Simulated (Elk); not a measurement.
## Convergence of Br

```
CELL_PARAMETERS angstrom
-1.42349 1.42349 3.57752
1.42349 -1.42349 3.57752
1.42349 1.42349 -3.57752
ATOMIC_POSITIONS crystal
Br 0.00000 0.00000 0.00000
```

Structure from Materials Project entry mp-1010048 (possibly hypothetical), not relaxed further.

Sphere radii of the base run: Br 2.40 bohr.

Level of theory: DFT, PBE, all-electron APW+lo, Dirac cores, scalar-relativistic bands in Elk 11.2.3 with local patches.

Sampling and basis: a Γ-centred 16×16×16 k mesh, Fermi–Dirac smearing of 0.0272 eV, R·Kmax = 8 on the mean sphere radius, lmax = 10, no spin polarisation; no run of a second program bears this one out, and levels, gaps and moments can depend on Elk's basis and start. One setting is then changed at a time.

```tsv
core and inner sphere	free energy less the base's (meV/atom)	Vzz Br (10²¹ V/m²)	Br 1s below the Fermi level (eV)	charge in the sphere of Br (e)	loops	basis size at Γ
as above (base)	0.0	-58.57	13308.10	33.313	16	135
lmaxi = 2	0.0	-58.57	13308.10	33.313	16	135
Br 3d moved into the core	-39.3	-58.21	13307.99	33.313	16	125
```

Timing: 3 timed runs behind this took 66 to 95 s of wall time each, on one thread (processor not recorded).
